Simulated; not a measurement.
Debugging a conversion between chain and input file of Nb2CuCS2, space group P3m1 (the Python package of the program (0.2.0)).

`convert.py`
```python
import dft as az

lattice = az.Lattice.of(
    (3.3707, 0.0, 0.0),
    (-1.68535, 2.91911, 0.0),
    (0.0, 0.0, 9.07378),
)
sites = [
    ("Nb", (0.0, 0.0, 0.11834)),
    ("Nb", (1 / 3, 2 / 3, 0.87165)),
    ("Cu", (0.0, 0.0, 0.44997)),
    ("C", (2 / 3, 1 / 3, 0.9974)),
    ("S", (0.0, 0.0, 0.69194)),
    ("S", (1 / 3, 2 / 3, 0.3107)),
]
nb2cucs2 = az.Crystal(lattice=lattice)
for symbol, position in sites:
    nb2cucs2 = nb2cucs2.atom(symbol, position)

job = nb2cucs2.calculation()
job = job.functional("lda")
job = job.kpoints(8, 8, 3)
job = job.occupations("mp1")
job = job.basis(17 * az.Ha)
job = job.phonons("dfpt", mesh=2)
print(job.to_yaml(atoms="all"))
```

Output of `python convert.py`:
```text
Traceback (most recent call last):
  File "convert.py", line 23, in <module>
    job = job.occupations("mp1")
  ...
dft.errors.InputError: .occupations('mp1'): not one of fermi_dirac, gaussian, methfessel_paxton, cold, fixed, tetrahedron, tetrahedron_uncorrected, explicit  [scf.occupations.method]
```
(Library frames cut from the traceback.)

Find the fault and give the corrected script.

The fault: the smearing's name isn't one that the program knows. Mended:

```diff
--- before
+++ after
@@ -22,3 +22,3 @@
 job = job.kpoints(8, 8, 3)
-job = job.occupations("mp1")
+job = job.occupations(az.OccupationsMethod.COLD)
 job = job.basis(17 * az.Ha)
```

With that change:

```console
$ python convert.py
crystal:
  lattice:
    - [3.3707, 0.0, 0.0]
    - [-1.68535, 2.91911, 0.0]
    - [0.0, 0.0, 9.07378]
  atoms:
    - { symbol: Nb, position: [0.0, 0.0, 0.11834] }
    - { symbol: Nb, position: [0.3333333333333333, 0.6666666666666666, 0.87165] }
    - { symbol: Cu, position: [0.0, 0.0, 0.44997] }
    - { symbol: C, position: [0.6666666666666666, 0.3333333333333333, 0.9974] }
    - { symbol: S, position: [0.0, 0.0, 0.69194] }
    - { symbol: S, position: [0.3333333333333333, 0.6666666666666666, 0.3107] }
basis:
  ecutwfc: 462.593566181796
kpoints:
  mp_grid:
    grid: [8, 8, 3]
hamiltonian:
  xc: lda
scf:
  occupations:
    method: cold
phonons:
  method: dfpt
  qmesh: [2, 2, 2]
```

The input is only written out: it wasn't run, and its settings aren't tested. The structure comes from a database and needn't be a stable phase.
